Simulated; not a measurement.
MnBr2:

```xyz
3
Lattice="3.8200 0.0000 0.0000 -1.9100 3.3082 0.0000 0.0000 0.0000 6.1900" Properties=species:S:1:pos:R:3 pbc="T T T"
Br    1.9100    1.1027    4.6425
Br    0.0000    2.2055    1.5475
Mn    0.0000    0.0000    0.0000
```

Program: an electronic-structure code. Alike in all runs: task band structure; potentials or basis built-in PAW; spin collinear, ferromagnetic start; cell as given; k mesh 8 × 8 × 5; cutoff (eV) 420; smearing fermi-dirac 0.05 eV.

**Question.** Order these runs on this cell by their band gap on the k mesh, lowest first.
A. level PBEsol+U; U Mn d U = 2 eV; hubbard projectors ortho-atomic (the default); double counting fll (the default)
B. level PBEsol+U; U Mn d U = 3 eV; hubbard projectors ortho-atomic (the default); double counting fll (the default)
C. level PBEsol
D. level PBEsol+U; U Mn d U = 4 eV; hubbard projectors ortho-atomic (the default); double counting fll (the default)
E. level PBEsol+U; U Mn d U = 8 eV; hubbard projectors ortho-atomic (the default); double counting fll (the default)

**Answer.** C (1.36 eV), A (2.40 eV), B (2.86 eV), D (3.18 eV), E (3.35 eV).

Caveats: the magnetic or orbital state may not be the lowest (some runs).

Wall time of the runs with 3 atoms in the input: PBEsol+U band structure (4 runs), 14 to 18 s each; PBEsol band structure, 16 s. They ran on 2 threads of Arm Neoverse V1. This isn't a like-for-like benchmark. The hosts were shared with other jobs. The program was a development build.
